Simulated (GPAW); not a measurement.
# WN2 (P1) in GPAW: single point with PBE

Aim: the single point of WN2 with PBE.

Program: GPAW 26.7.0. These are calculated values, not measurements. Logs are shortened: lines on timing, memory, paths and dates and some standing lists are left out, and cuts for length are marked. The log counts tension as positive stress, the text compression.

## Step 1: The cell of the first run

The typed cell holds 3 atoms: a = 5.716 Å, b = 5.716 Å, c = 5.716 Å, α = 29.29°, β = 29.29°, γ = 29.29°.

## Step 2: Single point, PBE (atoms moved at random, drawn with an rms of 0.05 Å)

run.py

```python
from ase.dft.bandgap import bandgap
from ase.io import read, write
from ase.units import GPa
from gpaw import GPAW, PW

atoms = read('POSCAR')

calc = GPAW(mode=PW(800),
            xc='PBE',
            kpts={'size': (11, 11, 11), 'gamma': True},
            occupations={'name': 'fermi-dirac', 'width': 0.05},
            nbands=24,
            convergence={'density': 1e-05, 'energy': 1e-05},
            maxiter=150,
            txt='gpaw.txt')
atoms.calc = calc
energy = atoms.get_potential_energy()
forces = atoms.get_forces()
stress = atoms.get_stress()
calc.write('gs.gpw')
write('result.traj', atoms)
print(f'Energy: {energy:.6f} eV')
print('Forces (eV/A):')
print(forces.round(4))
print('Stress (GPa):', (stress / GPa).round(3))
print('Fermi level:', round(calc.get_fermi_level(), 4), 'eV')
print(f'Gap: {bandgap(calc)[0]:.4f} eV, direct: {bandgap(calc, direct=True)[0]:.4f} eV')
```

POSCAR

```
WN2
1.0
    1.4450000000      0.8342711390      5.4666666667
   -1.4450000000      0.8342711390      5.4666666667
    0.0000000000     -1.6685422780      5.4666666667
W N
1 2
Direct
   -0.0029030000      0.0017430000     -0.0075390000
    0.8241960000      0.8293080000      0.8141880000
    0.1678260000      0.1682490000      0.1934060000
```

Potentials or basis: GPAW PAW data sets (gpaw-data 1.2.1), pw.

On the command line:

```console
OMP_NUM_THREADS=1 python run.py
```

gpaw.txt:

```text
__  _  _
 | _ |_)|_||  |
 |__||  | ||/\| - 26.7.0

Input parameters:
  mode=PW(ecut=800.0),
  convergence={'density': 1e-05, 'energy': 1e-05},
  kpts=MonkhorstPack(size=(11, 11, 11), gamma=True),
  maxiter=150,
  nbands=24,
  occupations=Occupations(name='fermi-dirac', width=0.05),
  xc=XC(name='PBE')

Diagonalizing LCAO Hamiltonian
Converting LCAO to pw mode

       N

       N

       W

Atoms  # Å, Bohr magnetons
|   | symbol |         x |         y |         z |    initial magnetic moments |
|---|--------|-----------|-----------|-----------|-----------------------------|
| 0 |      W | -0.006713 |  0.011611 | -0.047555 | ( 0.0000,  0.0000,  0.0000) |
| 1 |      N | -0.007387 |  0.020964 | 13.490050 | ( 0.0000,  0.0000,  0.0000) |
| 2 |      N | -0.000611 | -0.042328 |  2.894496 | ( 0.0000,  0.0000,  0.0000) |

Unit cell  # Å
| periodic |         x |         y |        z |  lengths |    angles |
|----------|-----------|-----------|----------|----------|-----------|
|      yes |  1.445000 |  0.834271 | 5.466667 | 5.715635 | 29.288343 |
|      yes | -1.445000 |  0.834271 | 5.466667 | 5.715635 | 29.288343 |
|      yes |  0.000000 | -1.668542 | 5.466667 | 5.715635 | 29.288343 |

Number of symmetries: 1
Symmetry operations  # r_c * U_cc + t_c -> r_c
|   | kind |            matrix            |
|---|------|------------------------------|
| 0 |  E   |  1, 0, 0,  0, 1, 0,  0, 0, 1 |

BZ-sampling:
  Number of BZ points: 1331
  Number of IBZ points: 666

  Monkhorst-Pack size: [11, 11, 11]
  Monkhorst-Pack shift: [0, 0, 0]

K-points  # in reciprocal-cell coordinates
|     |                                coordinates |     weight |
|-----|--------------------------------------------|------------|
|   0 | (  0.00000000,   0.00000000,   0.00000000) | 0.00075131 |
|   1 | (  0.00000000,   0.00000000,   0.09090909) | 0.00150263 |
|   2 | (  0.00000000,   0.00000000,   0.18181818) | 0.00150263 |
|   3 | (  0.00000000,   0.00000000,   0.27272727) | 0.00150263 |
|   4 | (  0.00000000,   0.00000000,   0.36363636) | 0.00150263 |
|   5 | (  0.00000000,   0.00000000,   0.45454545) | 0.00150263 |
|   6 | (  0.00000000,   0.09090909,  -0.45454545) | 0.00150263 |
|   7 | (  0.00000000,   0.09090909,  -0.36363636) | 0.00150263 |
|   8 | (  0.00000000,   0.09090909,  -0.27272727) | 0.00150263 |
|   9 | (  0.00000000,   0.09090909,  -0.18181818) | 0.00150263 |
| ... |                                            |            |
| 665 | (  0.45454545,   0.45454545,   0.45454545) | 0.00150263 |

Plane wave coefficients: 2069
Cutoff: 800.0 eV

Spin-components: 1 (collinear spins)
Bands:           24
Projectors:      16
Spin-degeneracy: 2
Datatype:        complex128

Density:
  Valence electrons: 24.0
  Components: 1
  Grid points: [40 40 40]
  Charge: 0.0  # |e|

Potential:
  Grid points: [40 40 40]

species:
  W:
    name:    Tungsten
    Z:       74.0
    valence: 14
    core:    60
    charge:  0.0  # [|e|]
    compensation charges:
      type: gauss
      rc: 0.40  # [Å]
      lmax: 2
    cutoffs:
      filter: 2.36  # [Å]
      core: 3.02  # [Å]
    projectors
    | kind |    occ | energy [eV] | rcut [Å] |
    |------|--------|-------------|----------|
    |   5s |  2.000 |     -78.830 |    1.344 |
    |   6s |  2.000 |      -5.697 |    1.344 |
    |   5p |  6.000 |     -43.233 |    1.355 |
    |   6p |  0.000 |      -1.367 |    1.355 |
    |   5d |  4.000 |      -4.494 |    1.228 |
    |    d |        |      22.717 |    1.228 |

    Using partial waves for W as LCAO basis

  N:
    name:    Nitrogen
    Z:       7.0
    valence: 5
    core:    2
    charge:  0.0  # [|e|]
    compensation charges:
      type: gauss
      rc: 0.18  # [Å]
      lmax: 2
    cutoffs:
      filter: 1.11  # [Å]
      core: 0.96  # [Å]
    projectors
    | kind |    occ | energy [eV] | rcut [Å] |
    |------|--------|-------------|----------|
    |   2s |  2.000 |     -18.583 |    0.603 |
    |   2p |  3.000 |      -7.089 |    0.529 |
    |    s |        |       8.629 |    0.603 |
    |    p |        |      20.123 |    0.529 |
    |    d |        |       0.000 |    0.577 |

    Using partial waves for N as LCAO basis

Reference energy: -441735.114664  # eV

eigensolver:
  PPCG
  Converge bands: occupied
  niter=2

density mixing:
  MSR1-Mixer
  Pratt-step length: 0.05
  Maximum mixing coefficient: 0.75
  Old densities: 10
  SVD Regularization: 0.005
  Good broyden scale: 1.0
  Trust region scale: 1.0
  Backstep threshold: 4.0
  History deletion threshold: 6.0
  Fourier metric: weight=20.0, sigma=0.015

occupation numbers:
  Fermi-Dirac:
    width: 0.0500  # eV

poisson solver:
  ecut: 6400.0  # eV

xc functional:
  name: PBE with 2 nearest neighbor stencil

convergence criteria:
- Maximum integral of absolute [dens]ity change: 1e-05 electrons / valence electron
- Maximum [total energy] change in last 3 cyles: 1e-05 eV / valence electron
- Maximum integral of absolute [eigenst]ate change: 4e-08 eV^2 / valence electron
maximum number of iterations: 150

SCF iterations
|iter     | |      energy | eigst |  dens |
|---------|-|-------------|-------|-------|
|iter:   1| |  -20.586008 | -0.12 |       |
|iter:   2| |  -20.478748 | -2.49 | -1.09 |
|iter:   3| |  -20.630985 | -1.81 | -1.14 |
|iter:   4| |  -20.092821 | -2.11 | -1.14 |
|iter:   5| |  -20.010194 | -3.35 | -1.58 |
|iter:   6| |  -20.011101 | -4.13 | -2.08 |
|iter:   7| |  -20.010760 | -4.68 | -2.48 |
|iter:   8| |  -20.010608 | -5.48 | -2.94 |
|iter:   9| |  -20.010608c| -6.16 | -3.31 |
|iter:  10| |  -20.010616c| -7.29 | -3.71 |
|iter:  11| |  -20.010617c| -7.91c| -4.22 |
|iter:  12| |  -20.010617c| -7.84c| -4.75 |
|iter:  13| |  -20.010617c| -8.57c| -5.28c|

Converged in 13 steps
Energy contributions relative to reference atoms: (reference = -441735.114664)

Energy contributions:
  Kinetic:          -8.235348
  Coulomb:           2.845980
  Zero:              0.102172
  External:          0.000000
  Xc:              -14.713473
  Entropy:          -0.019897
  Spinorbit:         0.000000
  ----------------------------
  Free energy:     -20.020565
  Extrapolated:    -20.010617

dipole moment: (10.640782, -6.241183, 19.725576)  # |e|*Ang

Fermi level: 8.220
Eigenvalues  # (at kpt = [0.000, 0.000, 0.000])
| band index |      eig [eV] | occ [0-2] |
|------------|---------------|-----------|
|          0 |       -66.080 |     2.000 |
|        ... |               |           |
|          5 |         0.055 |     2.000 |
|          6 |         1.907 |     2.000 |
|          7 |         2.384 |     2.000 |
|          8 |         3.565 |     2.000 |
|          9 |         3.776 |     2.000 |
|         10 |         7.207 |     2.000 |
|         11 |         7.967 |     1.988 |
|         12 |         7.967 |     1.987 |
|         13 |         9.694 |     0.000 |
|         14 |        10.153 |     0.000 |
|         15 |        10.531 |     0.000 |
|         16 |        10.539 |     0.000 |
|         17 |        11.294 |     0.000 |
|         18 |        13.418 |     0.000 |
|         19 |        22.145 |     0.000 |
|         20 |        22.357 |     0.000 |
|        ... |               |           |
|         23 |        27.273 |     0.000 |

No gap
No difference between direct/indirect transitions

Forces  # eV/Ang
|        x |        y |        z |
|----------|----------|----------|
| -0.00240 |  0.02839 | -0.34180 |  # W    0
|  0.00686 |  0.50389 | -0.24520 |  # N    1
| -0.00447 | -0.53228 |  0.58671 |  # N    2

Stress tensor  # eV/Ang^3
|        x |        y |        z |
|----------|----------|----------|
| 0.108208 | 0.002385 | 0.000098 |
| 0.002385 | 0.162054 | 0.002822 |
| 0.000098 | 0.002822 | 0.103087 |

# Writing to gs.gpw (mode='')
```

Run time: 38 min. Hardware: 1 thread of Arm Neoverse V1, shared host; peak memory 1.1 GiB.

Results:

```
Free energy            : -20.0206 eV
Pressure               : -19.9 GPa
Largest force          : 0.792 eV/Å
Band gap on the k mesh : none (metal or under the smearing width)
```

Forces in eV/Å, atoms in the order of the input:
```
W   -0.002  0.028 -0.342
N    0.007  0.504 -0.245
N   -0.004 -0.532  0.587
```

Stress tensor (GPa, compression positive):
```
-17.34  -0.38  -0.02
 -0.38 -25.96  -0.45
 -0.02  -0.45 -16.52
```

Caveat: the program warned that so skewed a cell can give wrong results.
